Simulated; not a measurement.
Set up this calculation, as the native input.

- Task: band structure
- Functional: r2SCAN
- Potentials or basis: built-in PAW
- Cutoff: 500 eV (not typed: the program's choice for these potentials)
- k mesh: 7 × 7 × 3
- Occupations: fermi-dirac, width 0.05 eV
- Spin: spin-orbit coupling, no magnetisation
- Path: [["G", "M", "K", "G", "A", "L", "H", "A"], ["L", "M"], ["K", "H"]]
- Points for each segment of the path: 14

The system is TaSe2.

```
Ta Se
1.0
     3.50985    0.00000    0.00000
    -1.75492    3.03962    0.00000
     0.00000    0.00000    6.59960
Ta Se
1 2
Direct
  0.00000 0.00000 0.00000
  0.33333 0.66667 0.24661
  0.66667 0.33333 0.75339
```

The cell is a database's computed one.

These files were run (other wordings do the same):

input.yaml

```yaml
crystal:
  lattice:
    - [3.5098476785, 0.0, 0.0]
    - [-1.7549238393, 3.039617253, 0.0]
    - [0.0, 0.0, 6.59959885]
  atoms:
    - { symbol: Ta, position: [0.0, 0.0, 0.0] }
    - { symbol: Se, position: [0.3333333333, 0.6666666667, 0.24660727] }
    - { symbol: Se, position: [0.6666666667, 0.3333333333, 0.75339273] }
hamiltonian:
  xc: r2scan
  pseudopotentials: { kind: paw_fr }
magnetization:
  noncollinear: true
  spin_orbit: true
kpoints:
  mp_grid: { grid: [7, 7, 3] }
  band_path:
    path:
      - [[0.0, 0.0, 0.0], [0.5, 0.0, 0.0], [0.3333333333, 0.3333333333, 0.0], [0.0, 0.0, 0.0], [0.0, 0.0, 0.5], [0.5, 0.0, 0.5], [0.3333333333, 0.3333333333, 0.5], [0.0, 0.0, 0.5]]
      - [[0.5, 0.0, 0.5], [0.5, 0.0, 0.0]]
      - [[0.3333333333, 0.3333333333, 0.0], [0.3333333333, 0.3333333333, 0.5]]
    npoints: 14
scf:
  occupations: { method: fermi_dirac, width: 0.05 }
  n_extra_bands: 7
output:
  forces: true
  stress: true
  eigenvalues: true
  fatbands: true
  write_density: true
  write_potential: true
  elf: true
  volumetric_format: npy
```

Potentials or basis: built-in PAW.

Launch:

```bash
$ dft run input.yaml --threads 2 --pin off --max-ram 5632MiB --backend cpu --events-out ev --progress --plain --runs-dir out
```

Results of the run:

```yaml
Pressure: -0.2 GPa
Largest_force: 0.016 eV/Å
Band_gap_on_the_k_mesh: none (metal or under the smearing width)
```

Caveat: the PAW data sets come from PBE, with cores solved anew for the run's functional, which leaves a small shift of forces and pressure.

Run time: 60 s on 2 threads of Intel(R) Xeon(R) Platinum 8375C CPU @ 2.90GHz (Ice Lake), on a shared host, peak memory 1.1 GiB.
